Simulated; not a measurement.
# Cancellation of cutoff errors in CdAg

Theory: DFT PBE, scalar-relativistic, plane waves, PAW.

```yaml
crystal:
  lattice:
    - [1.51070, 0.87221, 4.78339]
    - [-1.51070, 0.87221, 4.78339]
    - [0.00000, -1.74441, 4.78339]
  atoms:
    - { symbol: Cd, position: [0.50000, 0.50000, 0.50000] }
    - { symbol: Ag, position: [0.00000, 0.00000, 0.00000] }
```

| Property | Result |
| --- | --- |
| Γ-centred k-mesh | 18×18×18 |
| occupation rule | Gaussian smearing, 0.1 eV |
| spin treatment | unpolarised |

A second cell has all atoms moved and the lattice slightly strained:

```yaml
crystal:
  lattice:
    - [1.46517, 0.90162, 4.76304]
    - [-1.49262, 0.86246, 4.77885]
    - [-0.04764, -1.75589, 4.76945]
  atoms:
    - { symbol: Cd, position: [0.51764, 0.53458, 0.45381] }
    - { symbol: Ag, position: [0.00405, 0.98612, 0.01612] }
```

It ran on a 12×12×12 mesh, another than the first cell's, which shifts the difference by nearly the same amount at every cutoff. Both were run at several values of the cutoff; energies per atom at zero smearing, errors against the largest value (420 eV), which isn't proved converged itself.

| cutoff | error, first cell (meV) | error, second cell (meV) |
| --- | --- | --- |
| 200 eV | 11812.84 | 11805.92 |
| 250 eV | 1412.06 | 1417.15 |
| 300 eV | 114.88 | 114.63 |

Q: At the largest value the second cell lies 17.29 meV/atom above the first. What is the error of that difference at each value, and where does each quantity come within 1 meV/atom?

A: The error of the difference is the second cell's error less the first's:
```
cutoff difference (meV) its error (meV)
200 eV             10.36            -6.92
250 eV             22.37             5.08
300 eV             17.04            -0.24
```

No value below the largest brings the first cell's total energy within 1 meV/atom, while the difference is there from 300 eV on. Most of the error cancels, by a factor of about 477 in the median. A missing short wave mostly misdescribes the region near each nucleus, which both cells share; what doesn't cancel comes largely from the change of volume and bonding.

3 further runs of this set aren't shown, and 1 didn't finish or converge.

Timing: 8 timed runs behind this (PBE single point; inputs of 2 atoms) took 6.9 to 30 s of wall time each (median 15 s), on 2 threads (processor not recorded). The program was a development build.
